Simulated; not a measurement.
Runs of the program on MnPt. The structure is tetragonal, space group P4/mmm (No. 123). The conventional cell has a = 2.830 Å, b = 2.830 Å, c = 3.660 Å, α = 90.00°, β = 90.00°, γ = 90.00°. Pt (site symmetry 4/mmm) is surrounded by 8 Mn at 2.71 Å and 4 Pt at 2.83 Å. Around Mn (site symmetry 4/mmm) lie 8 Pt at 2.71 Å and 4 Mn at 2.83 Å.

```csv
task,level,spin,cell,k mesh,points for each segment of the path,atoms under strain,gap on the mesh (eV),pressure (GPa),moment (μB),relaxed volume (Å³/atom)
band structure,PBEsol,"non-collinear, ferromagnetic start, SOC",as given,7 × 7 × 5,14,-,none,-5.2,4.07,-
relaxation of cell and atoms,BLYP+D3(BJ),"collinear, ferromagnetic start",relaxed,9 × 9 × 7,-,-,-,0.0,4.34,(b)
relaxation of cell and atoms,revPBE+D4,"collinear, ferromagnetic start",relaxed,9 × 9 × 7,-,-,-,0.0,4.43,14.73
relaxation of cell and atoms,BLYP+D4,"collinear, ferromagnetic start",relaxed,9 × 9 × 7,-,-,-,0.0,4.40,15.06
elastic constants,PBEsol,"collinear, ferromagnetic start",as given,7 × 7 × 5,-,relaxed,none,-4.4,4.11,-
band structure,LDA,"non-collinear, ferromagnetic start, SOC",as given,7 × 7 × 5,14,-,none,(a),3.97,-
band structure,RPBE,"collinear, ferromagnetic start",as given,9 × 9 × 7,14,-,none,9.5,4.21,-
band structure,PBEsol,"collinear, ferromagnetic start",as given,9 × 9 × 7,14,-,none,-4.1,4.13,-
relaxation of cell and atoms,PBEsol,"collinear, ferromagnetic start",relaxed,9 × 9 × 7,-,-,-,0.0,4.35,14.46
```

Alike in all rows: potentials or basis built-in PAW; cutoff (eV) 420; smearing fermi-dirac 0.05 eV.

Question: Estimate the missing entries.

Answer: (a) -12.1; (b) 14.77.

Caveats: the PAW data sets come from PBE, with cores solved anew for the run's functional, which leaves a small shift of forces and pressure; the plane-wave basis is chosen anew once the cell has moved, so the energies of steps on either side of that aren't comparable (some runs); the thresholds are loose for stress (some runs); spin-orbit coupling is left out, which moves the levels of the heavy elements (some runs); the cell is more than 3 GPa from zero pressure, which shifts response properties (some runs); elastic constants of metals need much finer meshes, so these are rough (some runs).

A k mesh can miss the band edges, and rows without SOC leave out spin-orbit coupling on Pt.

A gap of «none» marks a metal or a gap under the smearing width.

Runs at the PBE level aren't shown here.

Timing: 9 timed runs behind this (inputs of 2 atoms) took 4.2 to 56 s of wall time each (median 7.8 s), on 1 to 2 threads of various AMD EPYC and Intel Xeon processors. For example: RPBE band structure, 4.2 s on 2 threads; BLYP+D4 cell relaxation, 6.5 s on 2 threads; PBEsol elastic-constant run, 7.5 s on 2 threads; PBEsol band structure, 12 s on one thread; PBEsol cell relaxation, 19 s on 2 threads; LDA band structure with spin-orbit coupling, 56 s on one thread. Launch command of the longest: `dft run input.yaml --threads 1 --pin off --max-ram 3584MiB --backend cpu --events-out ev --progress --plain --runs-dir out`. The times give a sense of scale, and aren't a controlled comparison. The hosts were shared, so the times are rough. The program was a development build.
